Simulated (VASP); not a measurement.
Cd2SeS under changes of volume

One of the cells (25.635 Å³/atom); the others are scaled copies at fixed shape and fractional positions:

```
CELL_PARAMETERS angstrom
4.16924 0.00000 0.00000
-2.08462 3.61067 0.00000
0.00000 0.00000 6.81173
ATOMIC_POSITIONS crystal
Cd 0.33333 0.66667 0.01068
Cd 0.00000 0.00000 0.48864
Se 0.33333 0.66667 0.62713
S 0.00000 0.00000 0.12155
```

The cell comes from a database or a generator and needn't be the stable form of this composition.

```yaml
Program: VASP 6.6.1
Functional: LDA
Potentials_or_basis: VASP PAW LDA potentials, release 64 (Cd, Se, S)
Cutoff: 520 eV
k_mesh: 6 × 6 × 4
Occupations: gaussian, width 0.02 eV
Spin: no spin polarisation
```

```csv
volume (Å³/atom),energy over the lowest point (meV/atom),pressure (GPa),gap on the mesh (eV),largest force (eV/Å)
24.610,?,?,?,?
25.123,2.24,1.4,0.66,0.020
25.635,0.00,0.0,0.61,0.003
26.148,1.77,-1.1,0.57,0.019
26.661,7.12,-2.2,0.52,0.036
```

Problem. What does the run at 24.610 Å³/atom give?

Solution. Energy over the lowest point 8.97 meV/atom; pressure 2.8 GPa; gap on the mesh 0.70 eV; largest force 0.042 eV/Å.

Worked out: A Birch-Murnaghan fit of order 2 (a polynomial in V^(-2/3)) to the other rows has its minimum at 25.66 Å³/atom with B0 = V·E''(V) = 62 GPa at fixed shape and positions, which overstates the stiffness. It gives 8.87 meV/atom at 24.610 Å³/atom, against the run's 8.97, and -dE/dV = 2.8 GPa, against 2.8. A straight line through the other rows of the gap, of slope -2.32 eV per unit of ln V (its deformation potential), extrapolates to 0.71 eV, against the run's 0.70.

Energies are extrapolated to zero smearing.

Spin-orbit coupling on Cd, Se is left out.

Time and hardware: 5 timed runs behind this (LDA equation of state; inputs of 4 atoms) took 14 to 18 s of wall time each (median 16 s), on 2 MPI ranks of Intel Xeon Platinum 8375C (Ice Lake). Launch command: `mpirun -np 2 vasp_std > vasp.out`. The hosts were shared, so the times are rough.
